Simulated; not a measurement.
All numbers below come from DFT PBE, scalar-relativistic, plane waves, PAW. All cells share a 420 eV cutoff and Γ-centred k meshes spaced at most about 0.3 Å⁻¹ (about 0.25 or finer for metals, 2π included). No spin polarisation.

Temperature and zero-point effects are left out.

Compare these two cells of TaSb2, each relaxed at this level.

A.

Space group R3m:H (No. 160). a = 3.232 Å, b = 3.232 Å, c = 25.760 Å, α = 90.00°, β = 90.00°, γ = 120.00°
```json
{"atom": "Ta", "site": "3a", "symmetry": "3m", "x": "0.6667", "y": "0.3333", "z": "0.3333"}
{"atom": "Sb", "site": "3a", "symmetry": "3m", "x": "0.0000", "y": "0.0000", "z": "0.2449"}
{"atom": "Sb", "site": "3a", "symmetry": "3m", "x": "0.3333", "y": "0.6667", "z": "0.0885"}
```

B.

Space group C2/m (No. 12). a = 10.348 Å, b = 3.692 Å, c = 8.384 Å, α = 90.00°, β = 120.46°, γ = 90.00°
```tsv
atom	site	symmetry	x	y	z
Ta	4i	m	0.3495	0.5000	0.8116
Sb	4i	m	0.1483	0.0000	0.5348
Sb	4i	m	0.9051	0.5000	0.1124
```

Question: Which would you expect to be lower, and how large is the difference?

Answer: B is lower, by 256 meV/atom. A has space group R3m (No. 160), 25.9 Å³/atom and no gap on its mesh; B has space group C2/m (No. 12), 23.0 Å³/atom and no gap. Counting Sb atoms around Ta (those within 1.25 times the shortest such distance or 1.15 times the sum of covalent radii, 1.27 where that leaves under three), A has Ta 6 and B has Ta 8. B holds Sb–Sb pairs (shortest 2.82 Å); in A the shortest Sb–Sb distance is 3.23 Å, near bonding range too. In A, Ta is surrounded by 6 Sb at 2.94–2.95 Å and 6 Ta at 3.23 Å; Sb on its first site has 3 Ta at 2.94 Å and 6 Sb at 3.23 Å; around Sb on its second site lie 3 Ta at 2.95 Å and 6 Sb at 3.23 Å. In B, around Ta lie 8 Sb at 2.87–3.01 Å, 1 Ta at 3.12 Å and 2 Ta at 3.69 Å; Sb on its first site has 1 Sb at 2.82 Å, 3 Ta at 2.87–2.92 Å and 2 Sb at 3.07 Å; around Sb on its second site lie 5 Ta at 2.94–3.01 Å and 3 Sb at 3.34 Å. Origin: A, invented; B, reached from a Materials Project cell.

Weakly bound directions are ill-defined at this level, which has no dispersion term (R3m), and this can change margins and order among such cells. These runs have no spin–orbit coupling, which can matter for Sb and Ta. Cells relaxed within their symmetry can be saddle points.
